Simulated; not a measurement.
Space group Amm2 (No. 38). a = 3.971 Å, b = 6.009 Å, c = 6.075 Å, α = 90.00°, β = 90.00°, γ = 90.00°
| atom | site | symmetry | x | y | z |
| --- | --- | --- | --- | --- | --- |
| Rb | 2a | mm2 | 0.0000 | 0.5000 | 0.5019 |
| Nb | 2b | mm2 | 0.5000 | 0.5000 | 0.0255 |
| O | 2a | mm2 | 0.0000 | 0.5000 | 0.9697 |
| O | 4e | m.. | 0.5000 | 0.2657 | 0.2208 |

Equation of state of this RbNbO₃ structure (not necessarily the ground state), with shape and atoms relaxed at each volume where symmetry leaves them free. Computed with DFT PBE, scalar-relativistic, plane waves, PAW.

Settings: cutoff 420 eV, Γ-centred mesh 6×6×6 on the computed 5-atom cell, Gaussian smearing of 0.02 eV; no spin polarisation.

```tsv
V (Å³/atom)	E − E(largest V) (meV/atom)	P (GPa)	gap on mesh (eV)
12.757	43.39	12.73	1.94
13.192	16.19	7.61	2.10
13.627	0.71	4.03	2.29
14.062	-6.58	1.55	2.49
14.497	-8.54	0.01	2.71
14.932	-7.29	-0.84	2.94
15.367	-4.47	-1.20	3.17
15.946	0.00	-1.26	3.47
```

Fit a third-order Birch–Murnaghan equation to E(V).

V0 = 14.50 Å³/atom, B0 = 39 GPa, B0' = 18.1. B0' is unusual or poorly fixed by this range.

Cost: 8 runs of about 9.9 core-minutes in all, on Intel Xeon Platinum 8488C (Sapphire Rapids) (shared hosts).